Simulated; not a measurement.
rocksalt-structured ThN

**What was measured.** A cell as deposited of cubic ThN (space group Fm-3m), temperature not stated, from the Crystallography Open Database (1980), has a = 5.150 Å and 17.07 Å³/atom.

The computed numbers are results of r²SCAN, scalar-relativistic (no spin polarisation) in a plane-wave PAW code at 500 eV, Γ-centred 12×12×12 mesh, 0.05 eV Gaussian smearing. The datasets are the program's generated set soft_2.

```
Th N
1.0
     0.00000    2.58462    2.58462
     2.58462    0.00000    2.58462
     2.58462    2.58462    0.00000
Th N
1 1
Direct
  0.50000 0.50000 0.50000
  0.00000 0.00000 0.00000
```

The start was a prototype's sites filled with these elements; the Crystallography Open Database holds the compound in this structure.

The cell above was scaled in volume, its shape and atoms being fixed by the lattice's symmetry. Energies are counted from the cell above.

The cell is relaxed to zero pressure at this level.

```tsv
V (Å³/atom)	ΔE (meV/atom)	P (GPa)
16.58	17.2	8.3
16.92	4.1	3.9
17.27	0.0	0.0
17.61	3.9	-3.5
17.96	15.0	-6.7
18.47	43.7	-10.9
```

**Question.** What do the points give for the equilibrium volume, the bulk modulus and its pressure derivative (third-order Birch–Murnaghan)?

**Answer.** V0 = 17.27 Å³/atom, B0 = 186 GPa, B0′ = 4.2.

B0·V0 = 185.9 GPa × 17.27 Å³ = 20.03 eV/atom sets the scale: near the minimum ΔE ≈ ½ B0 V0 x², with x = V/V0 − 1, and a pressure of 1.9 GPa squeezes the volume by about 1 %. At the ends of the curve: x = −4.0 % predicts 16.0 meV/atom and the run gives 17.2; x = +7.0 % predicts 49.1 meV/atom and the run gives 43.7. The curve is steeper than the parabola on the compressed side and flatter on the expanded side: the bulk modulus rises with pressure.

**Against experiment.** r²SCAN gives 5.169 Å and 17.27 Å³/atom, +1.1 % in volume (+0.4 % in length) from the database's cell. The static lattice lacks zero-point motion and thermal expansion, roughly 0.4 to 1.0 % in volume at 300 K (room temperature assumed) by Grüneisen's rule, γ·3k_BT/(B0·V0) with γ of 1 to 2.5, so this level's own overestimate is larger than the figure, nearer 1.5 to 2.1 %.

For elements this heavy, spin–orbit coupling would shift levels and gaps; it isn't included here. The cell is a metal with an odd number of electrons, and spin polarisation wasn't tried.

Run times: 6 of the runs behind this (r2SCAN single point; inputs of 2 atoms) took 4.8 to 22 s of wall time each (median 5.6 s), on 2 threads (processor not recorded). Launch command: `dft run input.yaml --threads 2 --pin off --max-ram 2662MiB --backend cpu --events-out ev --progress --plain --runs-dir out`. The program was a development build.
